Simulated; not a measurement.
## ScF3: the effect of Hubbard term

The system is ScF3.

```
Sc F
1.0
     4.01245    0.00000    0.00000
     0.00000    4.01245    0.00000
     0.00000    0.00000    4.01245
Sc F
1 3
Direct
  0.00000 0.00000 0.00000
  0.00000 0.00000 0.50000
  0.00000 0.50000 0.00000
  0.50000 0.00000 0.00000
```

Alike in all runs:

* Program: an electronic-structure code
* Task: density of states
* Functional: PBEsol
* Potentials or basis: all-electron LAPW, scalar-relativistic
* Cutoff: 355 eV (chosen from the basis error)
* Basis error allowed: 0.002 eV/atom
* k mesh: 7 × 7 × 7
* Occupations: fermi-dirac, width 0.05 eV
* Spin: no spin polarisation

| Hubbard term | gap on the mesh (eV) | pressure (GPa) |
| --- | --- | --- |
| none | 6.32 | 0.6 |
| Sc d U = 2 eV | 6.78 | 2.1 |
| Sc d U = 4 eV | ? | ? |
| Sc d U = 6 eV | 7.67 | 5.4 |
| Sc d U = 8 eV | 7.58 | 7.2 |

Q: What does the run with Hubbard term Sc d U = 4 eV give?

A: gap on the mesh 7.29 eV; pressure 3.7 GPa.

Worked out: A parabola through the other rows of the gap on the mesh, of slope 0.171 eV per eV there, gives 7.32 eV, against the run's 7.29. A straight line through the other rows of the pressure, of slope 0.825 GPa per eV, gives 3.8 GPa, against the run's 3.7.

Caveats: an odd mesh through Γ misses points on the zone boundary, where band edges often lie; U is the effective U less J, on atomic orbitals that reach past the spheres (some runs).

A gap of «none» marks a metal or a gap under the smearing width.

Run times: 5 timed runs behind this (inputs of 4 atoms) took 13 to 21 s of wall time each (median 20 s), on 2 threads of Intel Xeon at 2.5 GHz (Skylake/Cascade Lake). Launch command: `dft run input.yaml --threads 2 --pin off --max-ram 8192MiB --backend cpu --events-out ev --progress --plain --runs-dir out`. The hosts were shared, and the program was a development build.
